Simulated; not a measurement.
**LiHg: equation of state**

How stiff is LiHg, and at what volume does the pressure vanish? The cell is scaled evenly, atoms carried along, and solved with LAPW, PAW and all-electron datasets made for the crystal.

Method: DFT r²SCAN, scalar-relativistic.

### Step 1. Starting point

Symmetry: Pm-3m, No. 221, cubic system. The conventional cell has a = 3.301 Å, b = 3.301 Å, c = 3.301 Å, α = 90.00°, β = 90.00°, γ = 90.00°. Li (site symmetry m-3m) is surrounded by 8 Hg at 2.86 Å. Hg (site symmetry m-3m) has 8 Li at 2.86 Å as nearest neighbours.

Structure file:

```xyz
2
Lattice="3.3013 0.0000 0.0000 0.0000 3.3013 0.0000 0.0000 0.0000 3.3013" Properties=species:S:1:pos:R:3 pbc="T T T"
Li    1.6507    1.6507    1.6507
Hg    0.0000    0.0000    0.0000
```

Structure from a Materials Project entry, not relaxed further.

Atoms are numbered in the order of the input: Li1, Hg2.

### Step 2. Volume × 0.9405, LAPW

input.yaml reads:

```yaml
crystal:
  lattice:
    - [3.2345121613, 0.0, 0.0]
    - [0.0, 3.2345121613, 0.0]
    - [0.0, 0.0, 3.2345121613]
  atoms:
    - { symbol: Li, position: [0.5, 0.5, 0.5] }
    - { symbol: Hg, position: [0.0, 0.0, 0.0] }
kpoints:
  mp_grid: { grid: [10, 10, 10] }
scf:
  occupations: { method: fermi_dirac, width: 0.05 }
hamiltonian:
  xc: r2scan
  pseudopotentials: { kind: all_electron, lapw: { basis_error: 0.00025 } }
output:
  forces: true
  stress: true
  eigenvalues: true
```

Launch:

```
$ dft run input.yaml --threads 1 --pin off --max-ram 2048MiB --backend cpu --events-out ev --progress --plain --runs-dir out
```

Output (excerpt; [...] marks lines left out):

```text
LAPW: plane waves up to 7.588 Å⁻¹, error target 2.5e-4 eV per atom; small_component_spin mean_spin; Li in spheres of 1.184 Å, 3 of its electrons in bands, Dirac shells []; Hg in spheres of 1.617 Å, 34 of its electrons in bands, Dirac shells []
[...]
Pseudopotentials: kind: all_electron
Pseudopotential: Li, LAPW, valence charge 3, Koelling and Harmon's equation, gaussian nucleus
Pseudopotential: Hg, LAPW, valence charge 34, Koelling and Harmon's equation, gaussian nucleus
Functional definition: r2SCAN
[...]
Crystal: 2 atoms, lattice volume = 33.840 Å³
Basis set: ecut = 219.39834879677696 eV, 251 PW (Γ), exchange–correlation at level 3
Bands: 23, of which v1, the nominal top of the filled ones, is band 19 counted from 1 (18 counted from 0)
Symmetry: 48 space group operations
Space group: Pm-3m (ITA 221), of the structure as read, at distance tolerance 3.2e-5 Å
k-points: 56 of 1000
[...]
SCF iter   1: F=—  HF=-534098.771670 eV  |F-HF|=—  |Δ(HF+E_count)|=         —  Δρ=1.21e-2  dr2=6.70e-2  dr2_τ=1.72e0  ethr=1.81e-4  ⟨swp⟩=3.2  Hψ=8412  notcnv=0
[...]
the basis was enlarged: its passes take 2.9 MiB over the memory plan, 1 of 1 planned eigensolver slots
[...]
SCF iter   8: F=-534098.588857 eV  HF=-534098.588857 eV  |F-HF|=6.98e-10  |Δ(HF+E_count)|=   4.44e-7  Δρ=4.20e-6  dr2=6.39e-9  dr2_τ=9.14e-8  ethr=4.80e-10  ⟨swp⟩=3.0  Hψ=4028  notcnv=0
[...]
SCF converged after 8 iterations
Free energy (F): -534098.588857 eV
[...]
E sigma→0 (E₀):  -534098.587403 eV
Entropy (-TS):   -0.002909 eV (-1.455 meV/atom)
Fermi energy:    14.091371 eV
[...]
--- Forces (eV/Å), atoms counted from 1 ---
  atom   1  Li     0.00000000    -0.00000000     0.00000000
  atom   2  Hg     0.00000000     0.00000000     0.00000000
[...]
--- Stress (GPa, compression-positive) ---
        2.144738       0.000000       0.000000
        0.000000       2.144738       0.000000
        0.000000       0.000000       2.144738
  P = ⅓ Tr σ = 2.1447 GPa (21.447 kbar)
--- Band table (eV; the first three rows and the last of 56) ---
  k-point 0: bands = ["-103.8606", "-80.5346", "-80.5315", "-80.5315", "-80.5315", "-80.5290", "-80.5290", "-80.5290", "-51.6559", "-51.6559", "-51.6559", "-33.9067", "5.0786", "5.4577", "5.4577", "6.8345", "6.8345", "6.8345", "19.6874", "19.6874", "19.6874", "25.1647", "25.1647"]
[...]
```

Wall time 8.2 s (1 thread of Intel Xeon 6975P-C (Granite Rapids), shared host); peak memory 0.47 GiB.

Result: pressure 2.14 GPa; no gap.

### Step 3. Volume × 0.9405, PAW

input.yaml, as its differences from that of step 2:

```diff
@@ -14,3 +14,3 @@
   xc: r2scan
-  pseudopotentials: { kind: all_electron, lapw: { basis_error: 0.00025 } }
+  pseudopotentials: { kind: paw }
 output:
@@ -19 +19,2 @@
   eigenvalues: true
+  efg: { contact_densities: true }
```

Launch:

```
$ dft run input.yaml --threads 1 --pin off --max-ram 2048MiB --backend cpu --events-out ev --progress --plain --runs-dir out
```

Output (excerpt; [...] marks lines left out):

```text
Hg: output.efg is read without spin–orbit coupling, which moves field gradients at and beside such atoms by some per cent and up to a factor of two; PAW files take it under magnetization.noncollinear and magnetization.spin_orbit
[...]
Pseudopotentials: kind: paw
Pseudopotential: Li, paw, valence charge 3, recommended cutoff 500 eV (meta_gga)
Pseudopotential: Hg, paw, valence charge 20, recommended cutoff 500 eV (meta_gga)
[... 1 set-up line as earlier in the session ...]
[...]
Crystal: 2 atoms, lattice volume = 33.840 Å³
Basis set: ecut = 500 eV, 847 PW (Γ), exchange–correlation on 96×96×96 points (64 copies of the dense FFT grid, shifted against one another)
Bands: 16, of which v1, the nominal top of the filled ones, is band 12 counted from 1 (11 counted from 0)
[... 2 set-up lines as earlier in the session ...]
k-points: 56 of 1000
[...]
--- Forces (eV/Å), atoms counted from 1 ---
  atom   1  Li     0.00000000    -0.00000000     0.00000000
  atom   2  Hg    -0.00000000    -0.00000000    -0.00000000
[...]
--- Stress (GPa, compression-positive) ---
        2.137538       0.000000      -0.000000
       -0.000000       2.137538      -0.000000
        0.000000      -0.000000       2.137538
  P = ⅓ Tr σ = 2.1375 GPa (21.375 kbar)
--- PAW observables at the nuclei: V_zz in 10²¹ V/m², potentials from the cell's mean, atoms counted from 1 ---
  atom   1  Li V_zz =    +0.000000   η = 0.0000   by run symmetry: forbidden
            electrostatic potential = -175.016053 V   contact ρ = 94.157690 e/Å³
  atom   2  Hg V_zz =    -0.000000   η = 0.0000   by run symmetry: forbidden
            electrostatic potential = -16791.348335 V   contact ρ = 14123465.494673 e/Å³
--- Band table (eV; the first three rows and the last of 56) ---
  k-point 0: bands = ["-105.9957", "-53.7857", "-53.7857", "-53.7857", "-36.0126", "2.9611", "3.3416", "3.3416", "4.7178", "4.7178", "4.7178", "17.5702", "17.5702", "17.5702", "23.0433", "23.0433"]
[...]
```

Wall time 3.4 s (1 thread of Intel Xeon 6975P-C (Granite Rapids), shared host); peak memory 0.48 GiB.

In short: pressure 2.14 GPa; no gap.

### Step 4. Volume × 0.9405, crystal datasets

input.yaml, as its differences from that of step 3:

```diff
@@ -14,3 +14,3 @@
   xc: r2scan
-  pseudopotentials: { kind: paw }
+  pseudopotentials: { kind: all_electron, datasets: crystal }
 output:
```

Launch:

```
$ dft run input.yaml --threads 1 --pin off --max-ram 2048MiB --backend cpu --events-out ev --progress --plain --runs-dir out
```

Output (excerpt; [...] marks lines left out):

```text
[...]
Hg: output.efg is read without spin–orbit coupling, which moves field gradients at and beside such atoms by some per cent and up to a factor of two; PAW files take it under magnetization.noncollinear and magnetization.spin_orbit
[...]
[... 1 set-up line as earlier in the session ...]
Pseudopotential: Li, paw, valence charge 1, recommended cutoff 260 eV (normal), Koelling and Harmon's equation, gaussian nucleus
Pseudopotential: Hg, paw, valence charge 20, recommended cutoff 260 eV (normal), Koelling and Harmon's equation, gaussian nucleus
[... 1 set-up line as earlier in the session ...]
[...]
Crystal: 2 atoms, lattice volume = 33.840 Å³
Basis set: ecut = 260 eV, 341 PW (Γ), exchange–correlation on 72×72×72 points (27 copies of the dense FFT grid, shifted against one another)
Bands: 15, of which v1, the nominal top of the filled ones, is band 11 counted from 1 (10 counted from 0)
[...]
--- Forces (eV/Å), atoms counted from 1 ---
  atom   1  Li     0.00000000    -0.00000000     0.00000000
  atom   2  Hg     0.00000000     0.00000000    -0.00000000
[...]
--- Stress (GPa, compression-positive) ---
        2.149760       0.000000       0.000000
        0.000000       2.149760       0.000000
        0.000000       0.000000       2.149760
  P = ⅓ Tr σ = 2.1498 GPa (21.498 kbar)
--- PAW observables at the nuclei: V_zz in 10²¹ V/m², potentials from the cell's mean, atoms counted from 1 ---
  atom   1  Li V_zz =    -0.000000   η = 0.0000   by run symmetry: forbidden
            electrostatic potential = -174.840964 V   contact ρ = 94.161386 e/Å³
  atom   2  Hg V_zz =    +0.000000   η = 0.0000   by run symmetry: forbidden
            electrostatic potential = -16791.267311 V   contact ρ = 14091046.126223 e/Å³
--- Band table (eV; the first three rows and the last of 56) ---
  k-point 0: bands = ["-103.8606", "-51.6559", "-51.6559", "-51.6559", "5.0786", "5.4577", "5.4577", "6.8346", "6.8346", "6.8346", "19.6875", "19.6875", "19.6875"]
[...]
```

Run time: 6.8 s. Hardware: 1 thread of Intel Xeon 6975P-C (Granite Rapids), shared host; peak memory 0.56 GiB.

In short: pressure 2.15 GPa; no gap.

### Step 5. Volume × 0.97, LAPW

input.yaml reads:

```yaml
crystal:
  lattice:
    - [3.2679828331, 0.0, 0.0]
    - [0.0, 3.2679828331, 0.0]
    - [0.0, 0.0, 3.2679828331]
  atoms:
    - { symbol: Li, position: [0.5, 0.5, 0.5] }
    - { symbol: Hg, position: [0.0, 0.0, 0.0] }
kpoints:
  mp_grid: { grid: [10, 10, 10] }
scf:
  occupations: { method: fermi_dirac, width: 0.05 }
hamiltonian:
  xc: r2scan
  pseudopotentials: { kind: all_electron, lapw: { basis_error: 0.00025 } }
output:
  forces: true
  stress: true
  eigenvalues: true
```

Launch:

```
$ dft run input.yaml --threads 1 --pin off --max-ram 2048MiB --backend cpu --events-out ev --progress --plain --runs-dir out
```

Output (excerpt; [...] marks lines left out):

```text
LAPW: plane waves up to 7.497 Å⁻¹, error target 2.5e-4 eV per atom; small_component_spin mean_spin; Li in spheres of 1.196 Å, 3 of its electrons in bands, Dirac shells []; Hg in spheres of 1.634 Å, 34 of its electrons in bands, Dirac shells []
[...]
[... 4 set-up lines as earlier in the session ...]
[...]
Crystal: 2 atoms, lattice volume = 34.901 Å³
Basis set: ecut = 214.16632748876052 eV, 251 PW (Γ), exchange–correlation at level 3
Bands: 23, of which v1, the nominal top of the filled ones, is band 19 counted from 1 (18 counted from 0)
[... 1 set-up line as earlier in the session ...]
Space group: Pm-3m (ITA 221), of the structure as read, at distance tolerance 3.3e-5 Å
k-points: 56 of 1000
[...]
the basis was enlarged: its passes take 2.3 MiB over the memory plan, 1 of 1 planned eigensolver slots
[...]
SCF iter   8: F=-534098.598246 eV  HF=-534098.598246 eV  |F-HF|=2.56e-9  |Δ(HF+E_count)|=   4.37e-7  Δρ=4.12e-6  dr2=6.48e-9  dr2_τ=8.96e-8  ethr=4.60e-10  ⟨swp⟩=3.0  Hψ=4061  notcnv=0
[...]
SCF converged after 8 iterations
Free energy (F): -534098.598246 eV
[...]
E sigma→0 (E₀):  -534098.596733 eV
Entropy (-TS):   -0.003027 eV (-1.514 meV/atom)
Fermi energy:    13.563623 eV
[...]
--- Forces (eV/Å), atoms counted from 1 ---
  atom   1  Li     0.00000000     0.00000000     0.00000000
  atom   2  Hg     0.00000000    -0.00000000    -0.00000000
[...]
--- Stress (GPa, compression-positive) ---
        0.736772       0.000000       0.000000
        0.000000       0.736772       0.000000
        0.000000       0.000000       0.736772
  P = ⅓ Tr σ = 0.7368 GPa (7.368 kbar)
--- Band table (eV; the first three rows and the last of 56) ---
[... band rows left out ...]
[...]
```

Run time: 8.2 s. Hardware: 1 thread of Intel Xeon 6975P-C (Granite Rapids), shared host; peak memory 0.44 GiB.

In short: pressure 0.74 GPa; no gap.

### Step 6. Volume × 0.97, PAW

input.yaml, as its differences from that of step 5:

```diff
@@ -14,3 +14,3 @@
   xc: r2scan
-  pseudopotentials: { kind: all_electron, lapw: { basis_error: 0.00025 } }
+  pseudopotentials: { kind: paw }
 output:
@@ -19 +19,2 @@
   eigenvalues: true
+  efg: { contact_densities: true }
```

Launch:

```
$ dft run input.yaml --threads 1 --pin off --max-ram 2048MiB --backend cpu --events-out ev --progress --plain --runs-dir out
```

Output (excerpt; [...] marks lines left out):

```text
Hg: output.efg is read without spin–orbit coupling, which moves field gradients at and beside such atoms by some per cent and up to a factor of two; PAW files take it under magnetization.noncollinear and magnetization.spin_orbit
[...]
[... 4 set-up lines as earlier in the session ...]
[...]
Crystal: 2 atoms, lattice volume = 34.901 Å³
Basis set: ecut = 500 eV, 895 PW (Γ), exchange–correlation on 96×96×96 points (64 copies of the dense FFT grid, shifted against one another)
Bands: 16, of which v1, the nominal top of the filled ones, is band 12 counted from 1 (11 counted from 0)
[... 2 set-up lines as earlier in the session ...]
k-points: 56 of 1000
[...]
--- Forces (eV/Å), atoms counted from 1 ---
  atom   1  Li     0.00000000     0.00000000     0.00000000
  atom   2  Hg    -0.00000000    -0.00000000     0.00000000
[...]
--- Stress (GPa, compression-positive) ---
        0.730642       0.000000       0.000000
       -0.000000       0.730642      -0.000000
        0.000000      -0.000000       0.730642
  P = ⅓ Tr σ = 0.7306 GPa (7.306 kbar)
--- PAW observables at the nuclei: V_zz in 10²¹ V/m², potentials from the cell's mean, atoms counted from 1 ---
  atom   1  Li V_zz =    +0.000000   η = 0.0000   by run symmetry: forbidden
            electrostatic potential = -174.422294 V   contact ρ = 94.136371 e/Å³
  atom   2  Hg V_zz =    -0.000000   η = 0.0000   by run symmetry: forbidden
            electrostatic potential = -16790.866909 V   contact ρ = 14123467.371587 e/Å³
--- Band table (eV; the first three rows and the last of 56) ---
  k-point 0: bands = ["-106.4029", "-54.1944", "-54.1944", "-54.1944", "-36.5202", "2.6765", "2.9953", "2.9953", "4.2835", "4.2835", "4.2835", "17.0231", "17.0231", "17.0231", "22.3688", "22.3688"]
[...]
```

It took 3.4 s on 1 thread of Intel Xeon 6975P-C (Granite Rapids), shared host; peak memory 0.48 GiB.

This run gives: pressure 0.73 GPa; no gap.

(Part 1 of 2 ends here.)
